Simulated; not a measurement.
LiC12: field gradients at two levels of theory

Cell: a Materials Project structure (computed, not necessarily an observed phase), atoms as given.

Space group P6/mmm (No. 191); a = 4.2791, c = 7.0270 Å, γ = 120.00°.

| site | Wyckoff | site symmetry | x | y | z |
| --- | --- | --- | --- | --- | --- |
| Li | 1a | 6/mmm | 0.0000 | 0.0000 | 0.0000 |
| C | 12n | ..m | 0.6668 | 0.6668 | 0.7355 |

One atom of each set is listed.

First run. Level of theory: DFT, PBE, plane waves and PAW, scalar-relativistic, 420 eV cutoff, Γ-centred 8×8×5 k-points, Fermi–Dirac smearing 0.05 eV.

| site | V_zz (10²¹ V/m²) | η |
| --- | --- | --- |
| Li | 0.067 | 0.00 |
| C | 1.64 | 0.01 |

Second run. The same atoms and settings, except that the functional is r2SCAN, the cutoff is 500 eV and the mesh is 9×9×5.

Task: What does the second run give?

Result: 

| site | V_zz | η | change of V_zz |
| --- | --- | --- | --- |
| Li | 0.080 | 0.00 | +0.01 |
| C | 1.72 | 0.01 | +0.08 |

The largest change of V_zz is on C, from 1.64 to 1.72.

With these PAW files V_zz is typically within 2 to 3 % of all-electron values, but misses above 10 % occur on Li.
For the first run: At this cell the principal stresses reach 5 GPa in size with PBE, which can matter for small gradients.

Cost: of two timed runs behind this (inputs of 13 atoms), the shorter took 5.9 s of wall time and the longer 16 s, on one thread of Intel Xeon Platinum 8559C (Emerald Rapids). Launch command: `dft run input.yaml --threads 1 --pin off --max-ram 2560MiB --backend cpu --events-out ev --progress --plain --runs-dir out`. The hosts were shared, and the program was a development build.
